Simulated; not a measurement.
A plane-wave DFT run (scalar-relativistic PAW potentials unless the input names others): input and command.

```yaml
crystal:
  lattice:
    - [-2.6460361269, 2.6460361269, 5.6979875984]
    - [2.6460361269, -2.6460361269, 5.6979875984]
    - [2.6460361269, 2.6460361269, -5.6979875984]
  atoms:
    - { symbol: Mo, position: [0.25, 0.75, 0.5] }
    - { symbol: Mo, position: [0.5, 0.5, 0.0] }
    - { symbol: Pb, position: [0.75, 0.25, 0.5] }
    - { symbol: Pb, position: [0.0, 0.0, 0.0] }
    - { symbol: O, position: [0.0070889683, 0.8950929679, 0.5747303255] }
    - { symbol: O, position: [0.6450929679, 0.5703626424, 0.3880039996] }
    - { symbol: O, position: [0.3203626424, 0.4323586428, 0.4252696745] }
    - { symbol: O, position: [0.1823586428, 0.2570889683, 0.6119960004] }
    - { symbol: O, position: [0.7429110317, 0.3549070321, 0.9252696745] }
    - { symbol: O, position: [0.1049070321, 0.6796373576, 0.1119960004] }
    - { symbol: O, position: [0.4296373576, 0.8176413572, 0.0747303255] }
    - { symbol: O, position: [0.5676413572, 0.9929110317, 0.8880039996] }
basis:
  ecutwfc: 420
kpoints:
  mp_grid: { grid: [6, 6, 6] }
hamiltonian:
  xc: pbe
  dispersion: d3bj
scf:
  occupations: { method: fermi_dirac, width: 0.3 }
  n_extra_bands: 0
  max_iter: 75
output:
  forces: true
  eigenvalues: true
  stress: true
```

```bash
dft run input.yaml --threads 2 --pin off --max-ram 5120MiB --backend cpu --events-out ev --progress --plain --runs-dir out
```

Problem. What will the program do with this input?

Solution. The program refuses it, because of too few bands (scf.n_extra_bands: not typed → 0). Also changed, but not at fault: scf.occupations: {"method": "gaussian", "width": 0.02} → {"method": "fermi_dirac", "width": 0.3}. With the sound run's settings it is accepted.

Abridged log:
```
Error: inconsistent input (scf.n_extra_bands, scf.occupations.method): n_bands = 52 leaves no empty band above the 52 bands per channel that the deck's 104 electrons occupy, and the occupations search for the Fermi level (a smearing at a finite width, or tetrahedra): a level found among occupied bands alone can fill a metal as an insulator; raise scf.n_extra_bands until at least 53 bands are solved (omitted, it auto-derives to 68) (see scf.n_extra_bands in the input reference)
```